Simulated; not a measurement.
## Relaxing NbRu3

All numbers below come from an electronic-structure code, DFT PBE, scalar-relativistic, plane waves, PAW.

The start is a database structure of NbRu3, space group Pm-3m (No. 221).

Input of the last, converged step (default PAW datasets):

```yaml
crystal:
  lattice:
    - [3.88, 0.0, 0.0]
    - [0.0, 3.88, 0.0]
    - [0.0, 0.0, 3.88]
  atoms:
    - { symbol: Nb, position: [0.0, 0.0, 0.0] }
    - { symbol: Ru, position: [0.0, 0.5, 0.5] }
    - { symbol: Ru, position: [0.5, 0.0, 0.5] }
    - { symbol: Ru, position: [0.5, 0.5, 0.0] }
basis:
  ecutwfc: 420
kpoints:
  mp_grid: { grid: [12, 12, 12] }
hamiltonian:
  xc: pbe
scf:
  occupations: { method: gaussian, width: 0.1 }
output:
  forces: true
  stress: true
  eigenvalues: true
relax:
  adjacent_minimum: "off"
  f_tol: 0.01
  max_steps: 80
  cell: { stress_tol: 0.05 }
```

Launched as:

```bash
dft run input.yaml --threads 1 --pin off --max-ram 2560MiB --backend cpu --events-out ev --progress --plain --runs-dir out
```

The run took 14 s on 1 thread of AMD EPYC 9B45 (Zen 5) (shared host), peak memory 0.5 GiB.

End of the output:

```
SCF converged after 8 iterations
Free energy (F): -22188.896359 eV
Harris-Foulkes:  -22188.896359 eV  (|F-HF|=7.28e-12)
Internal energy: -22188.875696 eV  (E = F + TS)
E sigma→0 (E₀):  -22188.886027 eV
Entropy (-TS):   -0.020663 eV (-5.166 meV/atom)
Fermi energy:    21.422556 eV
--- Per-component energies (eV) ---
  E_band       = -260.978971
  E_kinetic    = 1939.147841
  E_local      = -4673.483696  (includes V_loc(G=0)·N_el)
  E_nonlocal   = 1148.589312
  E_hartree    = 1514.811632
  E_xc         = -747.885516
  E_vxc        = -931.496538  (∫ρ·V_xc dr)
  E_paw        = -13455.852813  (= ΣΔE_a)
  E_vpaw       = -773.358654  (= ΣTr[D̂ρ^β])
  E_aug_tail   = -0.000501  (compensation charges beyond the density's cutoff)
  E_ewald      = -7914.201955
  E_smearing   = -0.020663  (= −TS)
  E_closure    =  0.000000  (closes the sum)
  Σ components = -22188.896359   (vs F -22188.896359, Δ=0.00e0)
--- Forces (eV/Å), atoms counted from 1 ---
  atom   1  Nb     0.00000000     0.00000000     0.00000000
  atom   2  Ru     0.00000000     0.00000000     0.00000000
  atom   3  Ru     0.00000000     0.00000000     0.00000000
  atom   4  Ru     0.00000000     0.00000000     0.00000000
  max |Σ_I F_I| component: 2.72e-29 eV/Å
--- Stress (GPa, compression-positive) ---
       -0.006032       0.000000       0.000000
        0.000000      -0.006032       0.000000
        0.000000       0.000000      -0.006032
  P = ⅓ Tr σ = -0.0060 GPa (-0.060 kbar)
--- Relaxed structure (4 steps of the walk, 3 accepted, 1 SCFs on fresh bases) ---
  F+E_penalty+E_count = -22188.89635861 eV   max|allowed force component| = 7.921e-30 eV/Å   (the final SCF, on the basis selected at the relaxed cell)
  cell:  # Å, volume = 59.0423 Å³
    - [3.893925, 0.000000, 0.000000]
    - [0.000000, 3.893925, 0.0]
    - [0.000000, 0.0, 3.893925]
  atoms:
    - { symbol: Nb, position: [0.000000, 0.000000, 0.000000] }
    - { symbol: Ru, position: [0.000000, 0.5, 0.5] }
    - { symbol: Ru, position: [0.5, 0.000000, 0.5] }
    - { symbol: Ru, position: [0.5, 0.5, 0.000000] }
```

Total energies depend on the potentials used, so only differences within one code and one set of settings carry meaning.

The result has space group Pm-3m (No. 221). Around Nb lie 12 Ru at 2.75 Å; Ru is coordinated by 4 Nb at 2.75 Å and 8 Ru at 2.75 Å.

Against the elements it lies at -0.13 eV/atom. Formation energies are uncorrected and refer to the elements' standard structures at the same level.

The k mesh leaves about 4 meV/atom of noise in metals.

A structure relaxed within its symmetry needn't be a true minimum.